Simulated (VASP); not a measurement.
# BAs: convergence, elastic tensor from stress against strain

BAs, F-43m (no. 216), 2 atoms in the cell. HSE06, elastic tensor from stress against strain; PAW potentials As, B (PBE set). VASP 6.6.1.

Wanted: bulk modulus within 3 %; shear modulus within 6 %; lowest eigenvalue of the elastic tensor within 10 %.

Geometry: relaxed with this functional.

The series start from Plane-wave cutoff (eV): 420; k mesh: 6x6x6; Strain step: 0.005. Each series keeps the choices made before it, and each single choice may use up half of a tolerance. Times cover all steps of a run.

## Plane-wave cutoff (eV)

| Plane-wave cutoff (eV) | Bulk modulus (GPa) | Shear modulus (GPa) | Lowest eigenvalue of the elastic tensor (GPa) | Time (s) |
|---|---|---|---|---|
| 370 | 147.3 | 138.6 | 159.9 | 635 |
| 420 | 147.5 | 138.7 | 159.9 | 630 |
| 480 (reference) | 147.5 | 138.7 | 159.9 | 649 |

## k mesh

| k mesh | Bulk modulus (GPa) | Shear modulus (GPa) | Lowest eigenvalue of the elastic tensor (GPa) | Time (s) |
|---|---|---|---|---|
| 4x4x4 | 148.7 | 136.7 | 157.8 | 146 |
| 6x6x6 | 147.3 | 138.6 | 159.9 | 635 |
| 8x8x8 (reference) | 147 | 139.1 | 160.4 | 2379 |

## Strain step

| Strain step | Bulk modulus (GPa) | Shear modulus (GPa) | Lowest eigenvalue of the elastic tensor (GPa) | Time (s) |
|---|---|---|---|---|
| 0.005 | 148.7 | 136.7 | 157.8 | 146 |
| 0.0025 | 148.8 | 136.9 | 157.9 | 176 |
| 0.01 | 148.8 | 136.8 | 157.8 | 186 |

## Question

The rows run from the loosest to the tightest (no order: strain step). For each series: choose the loosest value from which every tighter one stays within half of the tolerance; where there is no order, keep the first row unless others stay within half of the tolerance and take at least 30 % less time, and then take the fastest.

## Answer

- Plane-wave cutoff (eV): 370
- k mesh: 4x4x4
- Strain step: 0.005

- Plane-wave cutoff (eV): the looser choice saves no time here (635 s against 649 s for 480).

## All choices together

| Input | Bulk modulus (GPa) | Shear modulus (GPa) | Lowest eigenvalue of the elastic tensor (GPa) | Time (s) |
|---|---|---|---|---|
| program defaults, k mesh 6x6x6 (naive) | 146.8 | 134.6 | 154.9 | 256 |
| chosen settings | 148.7 | 136.7 | 157.8 | 146 |
| reference settings throughout | 147.2 | 139.2 | 160.5 | 2405 |

The tolerance is met.

The naive input against the chosen one: 6 × 6 × 6 k points instead of 4 × 4 × 4; PREC left to the program instead of Accurate; ENCUT left to the program instead of 370; EDIFF left to the program instead of 1e-7; ISMEAR left to the program instead of 0; SIGMA left to the program instead of 0.02; LREAL left to the program instead of no; LASPH left to the program instead of yes.

## The input

INCAR:
```
PREC = Accurate
ENCUT = 370
EDIFF = 1E-7
ISMEAR = 0
SIGMA = 0.02
LREAL = False
LASPH = True
ALGO = All
NELM = 120
LWAVE = False
LCHARG = False
GGA = PE
LHFCALC = True
HFSCREEN = 0.2
PRECFOCK = Fast
ISIF = 2
KPAR = 8
IBRION = 2
NSW = 30
EDIFFG = -0.002
```

KPOINTS:
```
Automatic mesh
0
Gamma
  4 4 4
  0 0 0
```

POSCAR.step1:
```
AsB
 1.0000000000000000
     0.0000000000000000    2.3853732384101400    2.3853732384101400
     2.3734463722180892    0.0000000000000000    2.3853732384101400
     2.3734463722180892    2.3853732384101400    0.0000000000000000
 As  B
   1   1
Direct
  0.7500000000000000  0.7500000000000000  0.7500000000000000
  0.0000000000000000  0.0000000000000000  0.0000000000000000
```

POSCAR.step2:
```
AsB
 1.0000000000000000
     0.0000000000000000    2.3853732384101400    2.3853732384101400
     2.3973001046021905    0.0000000000000000    2.3853732384101400
     2.3973001046021905    2.3853732384101400    0.0000000000000000
 As  B
   1   1
Direct
  0.7500000000000000  0.7500000000000000  0.7500000000000000
  0.0000000000000000  0.0000000000000000 -0.0000000000000000
```

POSCAR.step3:
```
AsB
 1.0000000000000000
     0.0000000000000000    2.3794098053141148    2.3794098053141148
     2.3853732384101400   -0.0059634330960254    2.3853732384101400
     2.3853732384101400    2.3853732384101400   -0.0059634330960254
 As  B
   1   1
Direct
  0.7500000000000000  0.7499999999999999  0.7499999999999999
  0.0000000000000000  0.0000000000000000  0.0000000000000000
```

POSCAR.step4:
```
AsB
 1.0000000000000000
     0.0000000000000000    2.3913366715061652    2.3913366715061652
     2.3853732384101400    0.0059634330960254    2.3853732384101400
     2.3853732384101400    2.3853732384101400    0.0059634330960254
 As  B
   1   1
Direct
  0.7500000000000000  0.7500000000000000  0.7500000000000000
  0.0000000000000000  0.0000000000000000 -0.0000000000000000
```

Commands (each step's output is kept before the next begins):
```
cat potpaw_PBE.64/As/POTCAR potpaw_PBE.64/B/POTCAR > POTCAR
cp POSCAR.step1 POSCAR
mpirun -np 8 vasp_std > vasp.out
rm WAVECAR CHG
cp POSCAR.step2 POSCAR
mpirun -np 8 vasp_std > vasp.out
rm WAVECAR CHG
cp POSCAR.step3 POSCAR
mpirun -np 8 vasp_std > vasp.out
rm WAVECAR CHG
cp POSCAR.step4 POSCAR
mpirun -np 8 vasp_std > vasp.out
```

The naive input happens to agree within the tolerance here, in 256 s.

Limits: the cell was relaxed beforehand at a higher cutoff and on a dense mesh; whether these settings would do for relaxing it wasn't tried.

The chosen input took VASP 6.6.1 146 s on 8 cores (Intel Xeon Platinum 8259CL @ 2.50GHz (Skylake/Cascade Lake)), a shared host.

## An input that fails: stress not computed (ISIF 0)

It runs to its end, but its output holds no elastic tensor.

Changes against the starting input:
```
(all steps)
- ISIF = 2
+ ISIF = 0
```
